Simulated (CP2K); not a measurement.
# MgBr2 (P-3m1) in CP2K: notebook, part 2 of 2

CP2K 2026.2.

### Step 3. Band structure, LDA

mgbr2_bands.inp reads:

```
&GLOBAL
  PROJECT mgbr2_bands
  RUN_TYPE ENERGY_FORCE
  PRINT_LEVEL LOW
&END GLOBAL
&FORCE_EVAL
  METHOD QS
  STRESS_TENSOR ANALYTICAL
  &DFT
    BASIS_SET_FILE_NAME BASIS_MOLOPT_UZH
    POTENTIAL_FILE_NAME GTH_POTENTIALS
    &MGRID
      CUTOFF 1400
      REL_CUTOFF 60
      NGRIDS 4
    &END MGRID
    &QS
      METHOD GPW
      EPS_DEFAULT 1.0E-10
    &END QS
    &KPOINTS
      SCHEME MONKHORST-PACK 8 8 5
      GAMMA_CENTERED T
      SYMMETRY T
      SYMMETRY_BACKEND SPGLIB
    &END KPOINTS
    &SCF
      SCF_GUESS ATOMIC
      EPS_SCF 1.0E-6
      MAX_SCF 100
      ADDED_MOS 12
      CHOLESKY OFF
      EPS_EIGVAL 1.0E-7
      &DIAGONALIZATION ON
        ALGORITHM STANDARD
      &END DIAGONALIZATION
      &MIXING ON
        METHOD BROYDEN_MIXING
        ALPHA 0.4
        BETA 1.5
        NBUFFER 8
      &END MIXING
      &SMEAR ON
        METHOD FERMI_DIRAC
        ELECTRONIC_TEMPERATURE [K] 580.226
      &END SMEAR
    &END SCF
    &XC
      &XC_FUNCTIONAL
        &LDA_X
        &END LDA_X
        &LDA_C_PW
        &END LDA_C_PW
      &END XC_FUNCTIONAL
    &END XC
    &PRINT
      &KPOINTS ON
      &END KPOINTS
      &MULLIKEN ON
      &END MULLIKEN
      &MO ON
        ENERGIES T
        OCCUPATION_NUMBERS T
        &EACH
          QS_SCF 0
        &END EACH
        ADD_LAST NUMERIC
      &END MO
      &LOWDIN ON
      &END LOWDIN
      &HIRSHFELD ON
        SHAPE_FUNCTION DENSITY
      &END HIRSHFELD
      &BAND_STRUCTURE
        FILE_NAME bands.bs
        ADDED_MOS 2
        &KPOINT_SET
          UNITS B_VECTOR
          NPOINTS 10
          SPECIAL_POINT GAMMA 0.00000000 0.00000000 0.00000000
          SPECIAL_POINT M 0.50000000 0.00000000 0.00000000
          SPECIAL_POINT K 0.33333333 0.33333333 0.00000000
          SPECIAL_POINT GAMMA 0.00000000 0.00000000 0.00000000
          SPECIAL_POINT A 0.00000000 0.00000000 0.50000000
          SPECIAL_POINT L 0.50000000 0.00000000 0.50000000
          SPECIAL_POINT H 0.33333333 0.33333333 0.50000000
          SPECIAL_POINT A 0.00000000 0.00000000 0.50000000
        &END KPOINT_SET
        &KPOINT_SET
          UNITS B_VECTOR
          NPOINTS 10
          SPECIAL_POINT L 0.50000000 0.00000000 0.50000000
          SPECIAL_POINT M 0.50000000 0.00000000 0.00000000
        &END KPOINT_SET
        &KPOINT_SET
          UNITS B_VECTOR
          NPOINTS 10
          SPECIAL_POINT K 0.33333333 0.33333333 0.00000000
          SPECIAL_POINT H 0.33333333 0.33333333 0.50000000
        &END KPOINT_SET
      &END BAND_STRUCTURE
    &END PRINT
  &END DFT
  &SUBSYS
    &CELL
      A 3.8100000000 0.0000000000 0.0000000000
      B -1.9050000000 3.2995567884 0.0000000000
      C 0.0000000000 0.0000000000 6.2600000000
      PERIODIC XYZ
    &END CELL
    &COORD
      SCALED
      Br  0.6666666667 0.3333333333 0.7500000000
      Br  0.3333333333 0.6666666667 0.2500000000
      Mg  0.0000000000 0.0000000000 0.0000000000
    &END COORD
    &KIND Br
      BASIS_SET TZVP-MOLOPT-PBE-GTH-q7
      POTENTIAL GTH-PADE-q7
    &END KIND
    &KIND Mg
      BASIS_SET TZVP-MOLOPT-PBE-GTH-q10
      POTENTIAL GTH-PADE-q10
    &END KIND
    &PRINT
      &ATOMIC_COORDINATES ON
      &END ATOMIC_COORDINATES
      &CELL ON
      &END CELL
      &SYMMETRY ON
      &END SYMMETRY
    &END PRINT
  &END SUBSYS
  &PRINT
    &FORCES ON
    &END FORCES
    &STRESS_TENSOR ON
    &END STRESS_TENSOR
  &END PRINT
&END FORCE_EVAL
```

Potentials or basis: GTH_POTENTIALS Br GTH-PADE-q7, Mg GTH-PADE-q10; TZVP-MOLOPT-PBE-GTH basis.

On the command line:

```console
OMP_NUM_THREADS=1 cp2k.psmp -i mgbr2_bands.inp -o mgbr2_bands.out
```

It took 21 s on 1 thread of Arm Neoverse V2, shared host; peak memory 0.86 GiB.

The run converged. Its results:

```
Free energy             : -2455.8241 eV
Pressure                : -1.6 GPa
Largest force           : 0.265 eV/Å
Band gap on the k mesh  : 3.83 eV, direct
Band gap along the path : 3.83 eV, direct
Mulliken charges        : Br -0.33; Mg +0.66 e
Hirshfeld charges       : Br -0.14; Mg +0.28 e
```

Forces on the atoms (eV/Å):
```
Br   0.000  0.000  0.265
Br   0.000  0.000 -0.265
Mg   0.000  0.000  0.000
```

Stress tensor (GPa, compression positive):
```
-1.10  0.00  0.00
 0.00 -1.10  0.00
 0.00  0.00 -2.68
```

Levels at the corners of the path, in eV from the valence-band top:
| point | band 9 | band 10 | band 11 | band 12 | band 13 | band 14 | band 15 | band 16 |
| --- | --- | --- | --- | --- | --- | --- | --- | --- |
| Γ | -0.38 | -0.07 | -0.07 | 0.00 | 3.83 | 6.25 | 9.15 | 9.15 |
| M | -1.89 | -1.32 | -0.87 | -0.39 | 5.33 | 6.76 | 9.20 | 9.64 |
| K | -2.33 | -1.83 | -1.24 | -1.24 | 5.58 | 8.85 | 8.85 | 10.15 |
| Γ | -0.38 | -0.07 | -0.07 | 0.00 | 3.83 | 6.25 | 9.15 | 9.15 |
| A | -0.27 | -0.27 | -0.19 | -0.19 | 5.30 | 5.97 | 8.90 | 8.90 |
| L | -1.11 | -1.09 | -0.76 | -0.66 | 4.91 | 6.86 | 8.67 | 9.78 |
| H | -2.78 | -2.21 | -0.51 | -0.51 | 6.23 | 7.70 | 7.70 | 9.91 |
| A | -0.27 | -0.27 | -0.19 | -0.19 | 5.30 | 5.97 | 8.90 | 8.90 |
| L | -1.11 | -1.09 | -0.76 | -0.66 | 4.91 | 6.86 | 8.67 | 9.78 |
| M | -1.89 | -1.32 | -0.87 | -0.39 | 5.33 | 6.76 | 9.20 | 9.64 |
| K | -2.33 | -1.83 | -1.24 | -1.24 | 5.58 | 8.85 | 8.85 | 10.15 |
| H | -2.78 | -2.21 | -0.51 | -0.51 | 6.23 | 7.70 | 7.70 | 9.91 |

Caveat: Mulliken charges move with the basis; the cell's inner coordinates are idealised or old, which leaves forces on the atoms; the basis of atomic orbitals isn't converged, which shifts pressures, moduli and gaps. Expect the measured gap to be larger: semilocal functionals such as LDA lack the derivative discontinuity.

### Step 4. Band structure, r2SCAN

mgbr2_bands.inp, as its differences from that of step 3:

```diff
@@ -10,3 +10,3 @@
     BASIS_SET_FILE_NAME BASIS_MOLOPT_UZH
-    POTENTIAL_FILE_NAME GTH_POTENTIALS
+    POTENTIAL_FILE_NAME POTENTIAL_UZH
     &MGRID
@@ -14,3 +14,3 @@
       REL_CUTOFF 60
-      NGRIDS 4
+      NGRIDS 5
     &END MGRID
@@ -18,3 +18,3 @@
       METHOD GPW
-      EPS_DEFAULT 1.0E-10
+      EPS_DEFAULT 1.0E-9
     &END QS
@@ -44,3 +44,3 @@
         METHOD FERMI_DIRAC
-        ELECTRONIC_TEMPERATURE [K] 580.226
+        ELECTRONIC_TEMPERATURE 1160.45
       &END SMEAR
@@ -49,6 +49,6 @@
       &XC_FUNCTIONAL
-        &LDA_X
-        &END LDA_X
-        &LDA_C_PW
-        &END LDA_C_PW
+        &MGGA_X_R2SCAN
+        &END MGGA_X_R2SCAN
+        &MGGA_C_R2SCAN
+        &END MGGA_C_R2SCAN
       &END XC_FUNCTIONAL
@@ -78,3 +78,3 @@
           UNITS B_VECTOR
-          NPOINTS 10
+          NPOINTS 6
           SPECIAL_POINT GAMMA 0.00000000 0.00000000 0.00000000
@@ -90,3 +90,3 @@
           UNITS B_VECTOR
-          NPOINTS 10
+          NPOINTS 6
           SPECIAL_POINT L 0.50000000 0.00000000 0.50000000
@@ -96,3 +96,3 @@
           UNITS B_VECTOR
-          NPOINTS 10
+          NPOINTS 6
           SPECIAL_POINT K 0.33333333 0.33333333 0.00000000
@@ -117,8 +117,8 @@
     &KIND Br
-      BASIS_SET TZVP-MOLOPT-PBE-GTH-q7
-      POTENTIAL GTH-PADE-q7
+      BASIS_SET TZVP-MOLOPT-SCAN-GTH-q7
+      POTENTIAL GTH-SCAN-q7
     &END KIND
     &KIND Mg
-      BASIS_SET TZVP-MOLOPT-PBE-GTH-q10
-      POTENTIAL GTH-PADE-q10
+      BASIS_SET TZVP-MOLOPT-SCAN-GTH-q10
+      POTENTIAL GTH-SCAN-q10
     &END KIND
@@ -129,4 +129,2 @@
       &END CELL
-      &SYMMETRY ON
-      &END SYMMETRY
     &END PRINT
```

Potentials or basis: POTENTIAL_UZH Br GTH-SCAN-q7, Mg GTH-SCAN-q10; TZVP-MOLOPT-SCAN-GTH basis.

On the command line:

```console
OMP_NUM_THREADS=1 cp2k.psmp -i mgbr2_bands.inp -o mgbr2_bands.out
```

It took 34 s on 1 thread of Arm Neoverse V2, shared host; peak memory 0.93 GiB.

It converged, with:

```
Free energy             : -2460.9810 eV
Pressure                : 0.1 GPa
Largest force           : 0.260 eV/Å
Band gap on the k mesh  : 4.94 eV, direct
Band gap along the path : 4.94 eV, direct
Mulliken charges        : Br -0.48; Mg +0.96 e
Hirshfeld charges       : Br -0.17; Mg +0.35 e
```

Forces in eV/Å, atoms in the order of the input:
```
Br   0.000  0.000  0.260
Br   0.000  0.000 -0.260
Mg   0.000  0.000  0.000
```

Stress tensor (GPa, compression positive):
```
 0.89  0.00  0.00
 0.00  0.88  0.00
 0.00  0.00 -1.33
```

Levels at the corners of the path, in eV from the valence-band top:
```tsv
point	band 8	band 9	band 10	band 11	band 12	band 13	band 14	band 15	band 16	band 17
Γ	-0.40	-0.40	-0.08	-0.08	0.00	4.94	7.26	10.14	10.14	13.49
M	-2.77	-1.84	-1.31	-0.85	-0.41	6.32	7.76	10.18	10.66	13.47
K	-2.29	-2.29	-1.79	-1.21	-1.21	6.60	9.87	9.87	11.22	13.43
Γ	-0.40	-0.40	-0.08	-0.08	0.00	4.94	7.26	10.14	10.14	13.49
A	-1.45	-0.29	-0.29	-0.19	-0.19	6.33	7.03	9.88	9.88	13.18
L	-3.22	-1.11	-1.07	-0.76	-0.66	5.91	7.82	9.64	10.80	14.05
H	-2.73	-2.73	-2.16	-0.52	-0.52	7.22	8.67	8.67	10.96	13.86
A	-1.45	-0.29	-0.29	-0.19	-0.19	6.33	7.03	9.88	9.88	13.18
L	-3.22	-1.11	-1.07	-0.76	-0.66	5.91	7.82	9.64	10.80	14.05
M	-2.77	-1.84	-1.31	-0.85	-0.41	6.32	7.76	10.18	10.66	13.47
K	-2.29	-2.29	-1.79	-1.21	-1.21	6.60	9.87	9.87	11.22	13.43
H	-2.73	-2.73	-2.16	-0.52	-0.52	7.22	8.67	8.67	10.96	13.86
```

Caveat: Mulliken charges move with the basis; the cell's inner coordinates are idealised or old, which leaves forces on the atoms; the basis of atomic orbitals isn't converged, which shifts pressures, moduli and gaps.

### Step 5. Band structure, TB-mBJ

mgbr2_bands.inp, as its differences from that of step 4:

```diff
@@ -2,3 +2,3 @@
   PROJECT mgbr2_bands
-  RUN_TYPE ENERGY_FORCE
+  RUN_TYPE ENERGY
   PRINT_LEVEL LOW
@@ -7,3 +7,2 @@
   METHOD QS
-  STRESS_TENSOR ANALYTICAL
   &DFT
@@ -44,3 +43,3 @@
         METHOD FERMI_DIRAC
-        ELECTRONIC_TEMPERATURE 1160.45
+        ELECTRONIC_TEMPERATURE [K] 580.226
       &END SMEAR
@@ -49,6 +48,6 @@
       &XC_FUNCTIONAL
-        &MGGA_X_R2SCAN
-        &END MGGA_X_R2SCAN
-        &MGGA_C_R2SCAN
-        &END MGGA_C_R2SCAN
+        &MGGA_X_TB09
+        &END MGGA_X_TB09
+        &LDA_C_PW
+        &END LDA_C_PW
       &END XC_FUNCTIONAL
@@ -68,13 +67,8 @@
       &END MO
-      &LOWDIN ON
-      &END LOWDIN
-      &HIRSHFELD ON
-        SHAPE_FUNCTION DENSITY
-      &END HIRSHFELD
       &BAND_STRUCTURE
         FILE_NAME bands.bs
-        ADDED_MOS 2
+        ADDED_MOS 6
         &KPOINT_SET
           UNITS B_VECTOR
-          NPOINTS 6
+          NPOINTS 8
           SPECIAL_POINT GAMMA 0.00000000 0.00000000 0.00000000
@@ -90,3 +84,3 @@
           UNITS B_VECTOR
-          NPOINTS 6
+          NPOINTS 8
           SPECIAL_POINT L 0.50000000 0.00000000 0.50000000
@@ -96,3 +90,3 @@
           UNITS B_VECTOR
-          NPOINTS 6
+          NPOINTS 8
           SPECIAL_POINT K 0.33333333 0.33333333 0.00000000
@@ -105,5 +99,4 @@
     &CELL
-      A 3.8100000000 0.0000000000 0.0000000000
-      B -1.9050000000 3.2995567884 0.0000000000
-      C 0.0000000000 0.0000000000 6.2600000000
+      ABC 3.8100000000 3.8100000000 6.2600000000
+      ALPHA_BETA_GAMMA 90.0000000000 90.0000000000 120.0000000001
       PERIODIC XYZ
@@ -117,8 +110,8 @@
     &KIND Br
-      BASIS_SET TZVP-MOLOPT-SCAN-GTH-q7
-      POTENTIAL GTH-SCAN-q7
+      BASIS_SET TZVP-MOLOPT-PBE-GTH-q7
+      POTENTIAL GTH-PBE-q7
     &END KIND
     &KIND Mg
-      BASIS_SET TZVP-MOLOPT-SCAN-GTH-q10
-      POTENTIAL GTH-SCAN-q10
+      BASIS_SET TZVP-MOLOPT-PBE-GTH-q10
+      POTENTIAL GTH-PBE-q10
     &END KIND
@@ -134,4 +127,2 @@
     &END FORCES
-    &STRESS_TENSOR ON
-    &END STRESS_TENSOR
   &END PRINT
```

Potentials or basis: POTENTIAL_UZH Br GTH-PBE-q7, Mg GTH-PBE-q10; TZVP-MOLOPT-PBE-GTH basis.

On the command line:

```console
OMP_NUM_THREADS=1 cp2k.psmp -i mgbr2_bands.inp -o mgbr2_bands.out
```

Run time: 68 s. Hardware: 1 thread of Arm Neoverse V2, shared host; peak memory 0.93 GiB.

It converged, with:

* Band gap on the k mesh: 4.63 eV, direct
* Band gap along the path: 4.63 eV, direct
* Mulliken charges: Br -0.50; Mg +1.01 e

Levels at the corners of the path, in eV from the valence-band top:
```tsv
point	band 9	band 10	band 11	band 12	band 13	band 14	band 15	band 16
Γ	-0.38	-0.07	-0.07	0.00	4.63	6.92	9.68	9.68
M	-1.78	-1.26	-0.83	-0.40	5.77	7.41	9.70	10.18
K	-2.22	-1.74	-1.17	-1.17	6.00	9.45	9.46	10.74
Γ	-0.38	-0.07	-0.07	0.00	4.63	6.92	9.68	9.68
A	-0.28	-0.28	-0.18	-0.18	5.92	6.73	9.41	9.42
L	-1.07	-1.04	-0.74	-0.63	5.40	7.49	9.16	10.33
H	-2.64	-2.08	-0.51	-0.51	6.64	8.29	8.29	10.47
A	-0.28	-0.28	-0.18	-0.18	5.92	6.73	9.41	9.42
L	-1.07	-1.04	-0.74	-0.63	5.40	7.49	9.16	10.33
M	-1.78	-1.26	-0.83	-0.40	5.77	7.41	9.70	10.18
K	-2.22	-1.74	-1.17	-1.17	6.00	9.45	9.46	10.74
H	-2.64	-2.08	-0.51	-0.51	6.64	8.29	8.29	10.47
```

Caveat: Mulliken charges move with the basis; this is a model potential without an energy functional, so only levels have meaning; the potentials were made for another functional, which shifts forces and pressure; the cell's inner coordinates are idealised or old, which leaves forces on the atoms; the basis of atomic orbitals isn't converged, which shifts pressures, moduli and gaps.

### Step 6. The runs side by side

| level | potentials or basis | smearing | EPS_DEFAULT | NGRIDS | points a segment of the path (NPOINTS) | bands added on the path | gap on the mesh (eV) | pressure (GPa) | largest force (eV/Å) |
| --- | --- | --- | --- | --- | --- | --- | --- | --- | --- |
| PBEsol | POTENTIAL_UZH Br GTH-PBE-q7, Mg GTH-PBE-q10; TZVP-MOLOPT-PBE-GTH basis | fermi-dirac 0.05 eV | 1.0E-9 | 4 | 10 | 2 | 3.94 | 0.3 | 0.09 |
| LDA | GTH_POTENTIALS Br GTH-PADE-q7, Mg GTH-PADE-q10; TZVP-MOLOPT-PBE-GTH basis | fermi-dirac 0.05 eV | 1.0E-10 | 4 | 10 | 2 | 3.83 | -1.6 | 0.27 |
| r2SCAN | POTENTIAL_UZH Br GTH-SCAN-q7, Mg GTH-SCAN-q10; TZVP-MOLOPT-SCAN-GTH basis | fermi-dirac 0.1 eV | 1.0E-9 | 5 | 6 | 2 | 4.94 | 0.1 | 0.26 |
| TB-mBJ | POTENTIAL_UZH Br GTH-PBE-q7, Mg GTH-PBE-q10; TZVP-MOLOPT-PBE-GTH basis | fermi-dirac 0.05 eV | 1.0E-9 | 5 | 8 | 6 | 4.63 | - | - |

Alike in all rows: task band structure; no spin polarisation; cell as given; k mesh 8 × 8 × 5.

Caveats: the cell's inner coordinates are idealised or old, which leaves forces on the atoms; the basis of atomic orbitals isn't converged, which shifts pressures, moduli and gaps; the potentials were made for another functional, which shifts forces and pressure (some runs); this functional lacks dispersion, which binds the layers, so the pressure and a relaxed spacing across them are unreliable (some runs); this is a model potential without an energy functional, so only levels have meaning (some runs).

Total energies depend on the potentials used, so only differences within one code and one set of settings carry meaning.
